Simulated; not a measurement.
## YSb: sound and stiffness along [100], [110] and [111]

Level of theory: DFT PBEsol, scalar-relativistic, plane waves, PAW. Plane waves to 420 eV; Γ-centred k mesh 12×12×12; Fermi-Dirac smearing of 0.15 eV. No spin polarisation.

The cell, relaxed at this level:
```xyz
2
Lattice="0.0000 3.0582 3.0582 3.0582 0.0000 3.0582 3.0582 3.0582 0.0000" Properties=species:S:1:pos:R:3 pbc="T T T"
Y     3.0582    3.0582    3.0582
Sb    0.0000    0.0000    0.0000
```

In a metal, frequencies and elastic constants depend on the k mesh and the smearing, soft modes and shear constants most.

With ions relaxed, on the cubic axes: C11 = 162.3, C12 = 17.1, C44 = 22.7 GPa. The density is 6.115 g/cm³.

Question: Is the crystal stable against strain, and how anisotropic is it?

Answer: Born's conditions hold: C11 + 2C12 = 196.5, C11 − C12 = 145.3 and C44 = 22.7 GPa are all positive. B = (C11 + 2C12)/3 = 65.5 GPa. The two shear moduli are C44 and C′ = (C11 − C12)/2 = 72.6 GPa, so Zener's ratio is A = C44/C′ = 0.31: the shear C44 is the soft one, as in NaCl, KCl, the halide perovskites and the bcc metals V, Nb, Cr and Mo. The Cauchy pressure C12 − C44 is -5.6 GPa; it would vanish for pair forces between atoms on inversion centres at zero pressure, and a negative value is usual with directional bonding, though many-body forces give one in some ionic oxides too.

Question: Give the sound speeds along the three symmetry directions.

Answer: The Christoffel equation gives ρv² for each branch:
```csv
direction,branch,ρv²,GPa,v (m/s)
[100],L,C11,162.3,5152
[100],T (×2),C44,22.7,1927
[110],L,(C11 + C12 + 2C44)/2,112.4,4288
[110],"T, u ∥ [001]",C44,22.7,1927
[110],"T, u ∥ [1-10]",(C11 − C12)/2,72.6,3446
[111],L,(C11 + 2C12 + 4C44)/3,95.8,3957
[111],T (×2),(C11 − C12 + C44)/3,56.0,3026
```

Question: How does Young's modulus depend on direction?

Answer: Inverting gives S11 = 6.286, S12 = -0.598, S44 = 44.033 TPa⁻¹. Along a unit vector (l, m, n), 1/E = S11 − 2(S11 − S12 − S44/2)(l²m² + m²n² + n²l²), where the last bracket is 0, 1/4 and 1/3 for [100], [110] and [111]: E = 159, 72 and 61 GPa. With A < 1 the cube edge is stiffest. For a film on (001), the biaxial modulus is C11 + C12 − 2C12²/C11 = 176 GPa and the normal strain is −2C12/C11 = -0.21 times the in-plane one.

Cost: 2 runs of about 2.1 core-minutes in all, on Arm Neoverse V1 (shared hosts).